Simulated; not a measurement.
MnIr:

```xyz
2
Lattice="1.3246 0.7648 4.2399 -1.3246 0.7648 4.2399 0.0000 -1.5295 4.2399" Properties=species:S:1:pos:R:3 pbc="T T T"
Ir    0.0000    0.0000    0.0000
Mn    0.0000    0.0000    6.3598
```

The cell comes from a database or a generator and needn't be the stable form of this composition.

| Property | Result |
| --- | --- |
| Program | unnamed code |
| Task | relaxation of cell and atoms |
| Functional | HSEsol |
| Potentials or basis | built-in PAW |
| Cutoff | 420 eV (not typed: the program's choice for these potentials) |
| k mesh | 6 × 6 × 6 |
| Occupations | fermi-dirac, width 0.05 eV |
| Spin | collinear spin, ferromagnetic start |
| Starting moments | [0.6, 4.0] μB |

At the start: volume 12.88 Å³/atom.

Task: How do energy, volume and symmetry change on relaxing?

Result: It ends after 8 steps and the volume is 14.54 Å³/atom (+12.8 %); space group R-3m (No. 166, to 0.05 Å); moment 4.96 μB per cell.

The path:
| step | energy change (eV) | largest force (eV/Å) | volume (Å³) |
| --- | --- | --- | --- |
| 1 | 0.0000 | 0.0000 | 25.77 |
| 2 | -0.2658 | 0.0000 | 28.73 |
| 3 | -0.2745 | 0.0000 | 28.83 |
| 4 | -0.2773 | 0.0000 | 29.03 |
| 5 | -0.2775 | 0.0000 | 29.05 |
| 6 | -0.2775 | 0.0000 | 29.08 |
| 7 | -0.2775 | 0.0000 | 29.08 |
| 8 | -0.2805 | 0.0000 | 29.08 |

Final structure:
```
Ir Mn
1.0
     1.40851    0.81320    4.23092
    -1.40851    0.81320    4.23092
     0.00000   -1.62641    4.23092
Ir Mn
1 1
Direct
  0.00000 0.00000 0.00000
  0.50000 0.50000 0.50000
```

Caveat: the k mesh is coarse (spacing up to 0.46 Å⁻¹), so the values aren't converged, least of all with exact exchange; the magnetic or orbital state may not be the lowest; the plane-wave basis is chosen anew once the cell has moved, so the energies of steps on either side of that aren't comparable; the PAW data sets come from PBE, with cores solved anew for the run's functional, which leaves a small shift of forces and pressure.

Run time: a run of the HSEsol cell relaxation behind this (2 atoms in its input) took 5.1 min on 2 threads of Arm Neoverse V2, with a peak memory of 1.3 GiB. Launch command: `dft run input.yaml --threads 2 --pin off --max-ram 5632MiB --backend cpu --events-out ev --progress --plain --runs-dir out`. The host was shared, so the time is rough. The program was a development build.
